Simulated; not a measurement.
## Levels of theory for Ag3SI (Pm-3m)

All numbers come from an electronic-structure code. Non-magnetic throughout; all numbers are computed.

Structure: a 5-atom cell of Ag3SI started from a crystallographic database, at its r2SCAN minimum. It is cubic, Pm-3m (No. 221); a = 4.960 Å in the conventional setting, 24.41 Å³ an atom. Ag is surrounded by 2 S at 2.48 Å and 4 I at 3.51 Å; S is surrounded by 6 Ag at 2.48 Å; I is surrounded by 12 Ag at 3.51 Å.

```
Ag S I
1.0
     4.96007    0.00000    0.00000
     0.00000    4.96007    0.00000
     0.00000    0.00000    4.96007
Ag S I
3 1 1
Direct
  0.50000 0.50000 0.00000
  0.00000 0.50000 0.50000
  0.50000 0.00000 0.50000
  0.50000 0.50000 0.50000
  0.00000 0.00000 0.00000
```

Relaxed lattice by functional, symmetry kept:

| functional | k mesh | a (Å) | volume (Å³/atom) |
| --- | --- | --- | --- |
| PBE | 6×6×6 | 4.993 | 24.90 |
| r2SCAN | 6×6×6 | 4.960 | 24.41 |
| PBEsol | 6×6×6 | 4.869 | 23.08 |
| LDA | 6×6×6 | 4.803 | 22.16 |

On this one geometry the levels give:

| level | k mesh | gap (eV) | kind | edges | least direct gap (eV) |
| --- | --- | --- | --- | --- | --- |
| LDA | 6×6×6 | 0.50 | indirect | M → Γ | 0.88 |
| PBE | 6×6×6 | 0.67 | indirect | M → Γ | 1.08 |
| PBE+SOC | 6×6×6 | 0.49 | indirect | M → Γ | 0.89 |
| r2SCAN | 6×6×6 | 1.16 | indirect | M → Γ | 1.53 |
| HSE06 | 4×4×4 | 1.70 | indirect | M → Γ | 2.21 |
| DDH-PBE0 | 4×4×4 | 1.48 | indirect | M → Γ | 1.96 |
| PBE0 | 4×4×4 | 2.35 | indirect | M → Γ | 2.90 |

PBE, PBE+SOC: smearing of 0.02 eV; the others have fixed occupations.
Wave cutoffs: 420 eV, 500 eV (r2SCAN). Set aside, since their points miss a band edge that the other levels read or their mesh is too coarse: LC-ωPBE.

With HSE06 the valence top lies at M and the conduction bottom at Γ, 1.70 eV higher; the smallest vertical gap, at M, is 2.21 eV. Spin-orbit coupling changes the PBE gap by -0.18 eV, to 0.49 eV; at Γ the threefold valence level splits into a fourfold and a twofold level 0.85 eV apart, the fourfold one on top.

r2SCAN covers 48 % of the step from PBE to HSE06. Spin-orbit coupling moves the least or the direct gap by up to 0.19 eV, so it has to be included where a tenth of an eV counts. Among these functionals the gap stays indirect.

r2SCAN (ground state on 4×4×4): ε∞: 6.86 in all directions. Born charges, averaged over directions: Ag +1.23, S -1.62, I -2.08 e. PBE (ground state on 4×4×4): ε∞: 8.09 in all directions. Born charges, averaged over directions: Ag +1.29, S -1.61, I -2.25 e.

Only the levels marked +SOC include spin-orbit coupling.

The meshes of the hybrids are coarse, so their gaps aren't converged to the digits shown.

Run times: 13 timed runs behind this (inputs of 5 atoms) took 3.2 s to 1.9 min of wall time each (median 19 s), on 2 threads of AMD EPYC 7R13 (Zen 3), plus one NVIDIA H100 GPU for 4 of the runs. Of these: LDA single point, 3.2 s on 2 threads; PBE band structure, 6.6 s on 2 threads; LDA relaxation, 9.9 s on 2 threads; PBE relaxation, 13 s on 2 threads; r2SCAN relaxation, 22 s on 2 threads; HSE06 single point, 66 s on one NVIDIA H100 GPU, with 2 threads. Each time covers all that its run computed. The hosts were shared with other jobs. The program was a development build.
